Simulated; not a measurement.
## Property card for RbMnF$_{3}$

Theory: DFT r2SCAN, scalar-relativistic, plane waves, PAW.

Settings: cutoff 500 eV, Γ-centred mesh 6×6×6 on the computed 5-atom cell, Gaussian smearing of 0.02 eV; collinear spin from starting moments 0 4.68 0 0 0 μB.

The structure is relaxed at this level of theory with its symmetry kept. Whether it is the stable form of this composition wasn't checked.

```xyz
5
Lattice="4.2338 0.0000 0.0000 0.0000 4.2338 0.0000 0.0000 0.0000 4.2338" Properties=species:S:1:pos:R:3 pbc="T T T"
Rb    0.0000    0.0000    0.0000
Mn    2.1169    2.1169    2.1169
F     2.1169    0.0000    2.1169
F     2.1169    2.1169    0.0000
F     0.0000    2.1169    2.1169
```

- Space group: Pm-3m (No. 221)
- Volume per atom: 15.18 Å³
- Formation energy from the elements' standard states (uncorrected): -3.018 eV/atom
- Generalised Kohn–Sham band gap: 2.39 eV, indirect from R to Γ
- Löwdin character of the top 1 eV of the valence band: Mn 3d 72 %, F 2p 26 %
- Löwdin character of the lowest 1 eV of the conduction band: Mn 3d 90 %
- Electron masses at the edge by Cartesian direction of the standard setting (m_e; degenerate bands sorted by energy; no spin-orbit coupling): x: 0.47; y: 0.47; z: 0.47
- Hole masses at the edge by Cartesian direction of the standard setting (m_e; degenerate bands sorted by energy; no spin-orbit coupling): x: over 30, 0.59; y: over 30, 0.59; z: over 30, 0.59
- Bulk modulus: 72 GPa
- Its pressure derivative: 4.7
- Bader charges (e): Rb (1 in the cell) 0.90, Mn (1 in the cell) 1.63, F (3 in the cell) -0.84
- Total moment: 5.00 μB per cell
- Site moments (μB; atoms counted from 1 over the whole cell): Mn (atom 2) 4.25, F (atom 3) 0.07, F (atom 4) 0.07, F (atom 5) 0.07

The state reached may not be the lowest one.

Only this magnetic start was tried.

Symmetry holds off the tilts and polar distortions that many cubic perovskites undergo.

Cost: 8 runs of about 4.7 core-minutes in all, on Arm Neoverse V1 (shared hosts).